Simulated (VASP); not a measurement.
Crystal: Li2O.

```
O Li
1.0
     0.00000    2.32685    2.32685
     2.32685    0.00000    2.32685
     2.32685    2.32685    0.00000
O Li
1 2
Cartesian
  0.0000 0.0000 0.0000
  1.1634 1.1634 1.1634
  3.4903 3.4903 3.4903
```

The cell comes from a database or a generator and needn't be the stable form of this composition.

| Property | Result |
| --- | --- |
| Program | VASP 6.6.1 |
| Task | single point |
| Functional | PBE |
| Potentials or basis | VASP PAW PBE potentials, release 64 (O, Li_sv) |
| Cutoff | 520 eV |
| k mesh | 10 × 10 × 10 |
| Occupations | fermi-dirac, width 0.05 eV |
| Spin | no spin polarisation |

On this cell: largest force zero by symmetry; band gap on the k mesh 4.93 eV, indirect (least direct gap 5.12 eV).

The same run follows on a disturbed copy (atoms moved at random, drawn with an rms of 0.05 Å):

```
O Li
1.0
     0.00000    2.32685    2.32685
     2.32685    0.00000    2.32685
     2.32685    2.32685    0.00000
O Li
1 2
Direct
  0.98517 0.00708 0.01581
  0.25708 0.23474 0.27505
  0.75130 0.73998 0.75352
```

What does the disturbed cell give?

The energy moves by +6.3 meV/atom; largest force 0.313 eV/Å; band gap on the k mesh 4.86 eV, indirect (least direct gap 5.04 eV).

Forces on the atoms (eV/Å):
```
O   -0.236  0.196  0.007
Li  -0.009 -0.312 -0.020
Li   0.245  0.116  0.013
```

A k mesh can miss the band edges.

Cost: of two timed runs behind this (PBE single point; inputs of 3 atoms), the shorter took 17 s of wall time and the longer 2.6 min, on one MPI rank of AMD EPYC 7R13 (Zen 3). Launch command: `mpirun -np 1 vasp_std > vasp.out`. The hosts were shared, so the times are rough.
